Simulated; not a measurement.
**Charge transition levels of the V on the Na site in NaF, term by term**

These are results of DFT PBE, scalar-relativistic, plane waves, PAW, not measurements. Settings: 420 eV cutoff, 2×2×2 k-mesh, shifted by half a step, Gaussian smearing of 0.01 eV, collinear spin.

Host crystal, relaxed:

```xyz
2
Lattice="0.0000 2.3500 2.3500 2.3500 0.0000 2.3500 2.3500 2.3500 0.0000" Properties=species:S:1:pos:R:3 pbc="T T T"
Na    0.0000    0.0000    0.0000
F     2.3500    2.3500    2.3500
```

The V on the Na site was set at (0.000, 0.000, 0.000) of the host cell, in a supercell of 32 sites (415 Å³), relaxed at fixed cell in each charge q. The host's Kohn–Sham gap is 6.09 eV and its static dielectric constant 5.6 (mean). For each charge: the supercell's free energy over the neutral one with q electrons exchanged at the valence band top, F(q) − F(0) + qE_v; the image-charge term; and the term that aligns the potential far from the defect with the host's.

| q | F(q) − F(0) + qE_v (eV) | image charge (eV) | alignment (eV) |
| --- | --- | --- | --- |
| +1 | -6.906 | 0.496 | 0.182 |
| 0 | 0.000 | 0.000 | 0.000 |
| -1 | 7.107 | 0.496 | -0.451 |

Problem. Add the terms and find the levels between neighbouring charges, ε(q/q′) = [A(q′) − A(q)]/(q − q′), with and without the two corrections.

Solution. A(q): -6.228 eV for +1, 0.000 eV for 0, 7.152 eV for -1.
| level | corrected (eV over E_v) | uncorrected (eV) |
| --- | --- | --- |
| (+1/0) | 6.23 | 6.91 |
| (0/-1) | 7.15 | 7.11 |

As a check, a point charge in a simple cubic cell of this volume has q²αe²/(2εL) = 0.487 q² eV (e² = 14.40 eV Å, α = 2.837, L = 7.46 Å); the shape of the real cell can change it somewhat. The term grows as q², so it pushes donor levels down and acceptor levels up. The program doubts the alignment for q = +1, so levels beside it are uncertain by about that term.

Problem. Which of these charges is lowest with the Fermi level at the valence band top, at mid-gap and at the conduction band bottom?

Solution. The line A(q) + qE_F that lies lowest gives the charge: +1 at E_F = 0.00 eV, +1 at E_F = 3.05 eV, +1 at E_F = 6.09 eV. (+1/0) and (0/-1) fall outside this Kohn–Sham gap, so the change of charge isn't reached within it; the real gap is usually wider and may hold a localised level, while a level that comes from a carrier in the host's bands only marks the band edge and moves with it. In charge 0, -1 the cell has partly filled levels, from a carrier spread over the host's bands, a defect level that the small cell broadens into a band, or a degenerate defect level that the symmetric start can't split, so the levels beside it are doubtful. In charge 0 the extra carrier may sit in the host's bands, sampled away from their edge; a term of -0.14 eV would put the level beside it at that edge (it also undoes corrections that don't apply to a spread carrier) and isn't included above. In charge -1 the extra carrier may sit in the host's bands, sampled away from their edge; a term of -1.20 eV would put the level beside it at that edge (it also undoes corrections that don't apply to a spread carrier) and isn't included above. Charges beyond those computed could lie lower near the band edges.

Problem. The neutral defect forms at 4.45 eV with atoms taken from and returned to the elements. What are the formation energies at those three Fermi levels, and what share of sites would hold the defect at 1200 K with E_F at mid-gap, if the host still stood at that temperature?

Solution. E_f = E_f(0) + A(q) + qE_F = -1.78, 1.27, 4.31 eV. In the dilute limit the share is exp(−E_f/k_BT) = exp(−1.266/0.1034) = 4.8×10⁻⁶, leaving out degeneracy and vibrational entropy. A negative value marks a Fermi level that can't be reached at these chemical potentials: the defect would form first and pull it back. Both elements stand at their elemental potentials, a limit that the host or competing compounds often put out of reach. The small cell and the narrow Kohn–Sham gap leave errors of tenths of an eV or more, which change the share by orders of magnitude.

Time and hardware: 7 of the runs behind this took 2.2 to 68 s of wall time each (median 4.7 s), on 1 to 4 threads of Arm Neoverse V1 (where recorded). For example: PBE single point, 2.5 s on 4 threads; PBE relaxation (3 runs), 24 to 68 s each on 4 threads. Launch command of the longest: `dft run input.yaml --threads 4 --pin off --max-ram 6144MiB --backend cpu --events-out ev --progress --plain --runs-dir out`. This isn't a like-for-like benchmark. Some machines were shared, and the program was a development build.
